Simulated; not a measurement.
**Strain response of YS**

Theory: DFT PBE, scalar-relativistic, plane waves, PAW. Run with 420 eV cutoff, 12×12×8 k-mesh, Gaussian smearing of 0.10 eV, no spin polarisation.

The relaxed crystal:

```yaml
crystal:
  lattice:
    - [2.76486, 2.76486, 0.00000]
    - [-2.76486, 2.76486, 0.00000]
    - [0.00000, 0.00000, 5.52972]
  atoms:
    - { symbol: Y, position: [0.50000, 0.50000, 0.00000] }
    - { symbol: Y, position: [0.00000, 0.00000, 0.50000] }
    - { symbol: S, position: [0.00000, 0.00000, 0.00000] }
    - { symbol: S, position: [0.50000, 0.50000, 0.50000] }
```

Deformation: shear that moves c along a by the strain times its height over the a-b plane, the cell held and the atoms relaxed, all within the symmetry that the strain leaves. Energies are extrapolated to zero smearing. On this cell's mesh the reference holds a stress of up to 0.24 GPa.

```csv
strain (%),ΔE (meV/atom),a (Å),b (Å),c (Å)
+0.0,0.0,3.910,3.910,5.530
+1.5,0.3,3.910,3.910,5.530
+3.0,1.3,3.910,3.910,5.532
+4.5,3.0,3.910,3.910,5.535
+6.0,5.5,3.910,3.910,5.540
+9.0,13.0,3.910,3.910,5.552
```

(1) What stiffness (1/V) d²E/dε² at zero strain does a cubic fit over all points give?

Results:

(1) A cubic fit gives (1/V) d²E/dε² = 21 GPa at zero strain (the shear constant for this plane and direction).

Run times: 6 of the runs behind this (PBE single point; inputs of 4 atoms) needed 15 to 47 s of wall time each (median 38 s), on one thread (processor not recorded). The program was a development build.
